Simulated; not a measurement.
# Polymorphs of Al3Pt2

These are results of DFT PBE, scalar-relativistic, plane waves, PAW, not measurements. Settings: cutoff 420 eV, Γ-centred meshes spaced at most about 0.3 Å⁻¹, and about 0.25 Å⁻¹ or finer for metals (2π included), Gaussian smearing. No spin polarisation.

Energies over the elements count from the elements' standard structures at the same level, with no fitted energy shifts.

Temperature and zero-point effects are left out. The comparison covers the computed candidates alone. Spin–orbit coupling, which can matter for Pt, is left out.

Invented guesses and database cells were relaxed alike, and ends that match in structure were merged. ΔE counts from the first row. Coordination counts all near atoms (those within 1.25 times the shortest distance at each site; a plus sign parts nearer from farther groups; a slash parts the counts of unlike sites). The ends were matched against large subsets of the Crystallography Open Database and the Materials Project, so a missing match doesn't prove that a structure is unreported.

```tsv
#	reached from	type and space group	atoms	Å³/atom	coordination	ΔE (meV/atom)	gap on mesh (eV)	in databases
1	a Materials Project cell	P-3m1 (No. 164)	5	16.3	Al 11/6+6, Pt 8+3	0	0.00	Materials Project
2	tetradymite type (R-3m)	R-3m (No. 166)	5	15.5	Al 12/6+6, Pt 6+6	344	0.00	no match
3	random cell	P4/mmm (No. 123)	5	17.7	Al 4+4/16, Pt 5+1	526	0.00	no match
4	random cell	P-6m2 (No. 187)	5	21.5	Al 3+2/5, Pt 3/6	926	0.00	no match
5	random cell	P6/mmm (No. 191)	5	25.1	Al 2/8, Pt 3+6	1153	0.00	no match
```

The lowest: Space group P-3m1 (No. 164), trigonal, a = 4.242 Å, c = 5.231 Å. Around Al on a site of symmetry -3m lie 6 Pt at 2.60 Å and 6 Al at 3.07 Å; Al on a site of symmetry 3m has 5 Pt at 2.51–2.72 Å, 3 Al at 2.89 Å and 3 Al at 3.07 Å; around Pt lie 8 Al at 2.51–2.72 Å and 3 Pt at 3.01 Å. Its energy over the elements is −0.98 eV/atom. It lies below the elements, which doesn't yet make it stable against other compounds or structures. Materials Project cells can be hypothetical, and an observed structure of this formula, if there is one, may be missing.

```cif
data_structure
_symmetry_space_group_name_H-M 'P-3m1'
_symmetry_Int_Tables_number 164
_cell_length_a 4.2421
_cell_length_b 4.2421
_cell_length_c 5.2311
_cell_angle_alpha 90.000
_cell_angle_beta 90.000
_cell_angle_gamma 120.000
_cell_volume 81.52
loop_
_atom_site_label
_atom_site_type_symbol
_atom_site_symmetry_multiplicity
_atom_site_Wyckoff_symbol
_atom_site_fract_x
_atom_site_fract_y
_atom_site_fract_z
_atom_site_occupancy
Al1 Al 1 a 0.00000 0.00000 0.00000 1
Al2 Al 2 d 0.33333 0.66667 0.64691 1
Pt1 Pt 2 d 0.33333 0.66667 0.16681 1
```

The second: Space group R-3m (No. 166), trigonal, a = 2.941 Å, c = 31.015 Å. Al on a site of symmetry -3m is surrounded by 6 Pt at 2.64 Å and 6 Al at 2.94 Å; Al on a site of symmetry 3m is surrounded by 3 Pt at 2.62 Å and 9 Al at 2.84–2.94 Å; Pt is surrounded by 6 Al at 2.62–2.64 Å and 6 Pt at 2.94 Å. Counting all near atoms, the first has Al 11/6+6, Pt 8+3 and the second has Al 12/6+6, Pt 6+6. Cells relaxed within their symmetry can be saddle points.

```yaml
crystal:
  lattice:
    - [1.47054, 0.84902, 10.33817]
    - [-1.47054, 0.84902, 10.33817]
    - [0.00000, -1.69803, 10.33817]
  atoms:
    - { symbol: Al, position: [0.00000, 0.00000, 0.00000] }
    - { symbol: Al, position: [0.20342, 0.20342, 0.20342] }
    - { symbol: Al, position: [0.79658, 0.79658, 0.79658] }
    - { symbol: Pt, position: [0.39870, 0.39870, 0.39870] }
    - { symbol: Pt, position: [0.60130, 0.60130, 0.60130] }
```

Some structure types and database cells were kept out of the candidates from the start, so a known form may be missing.
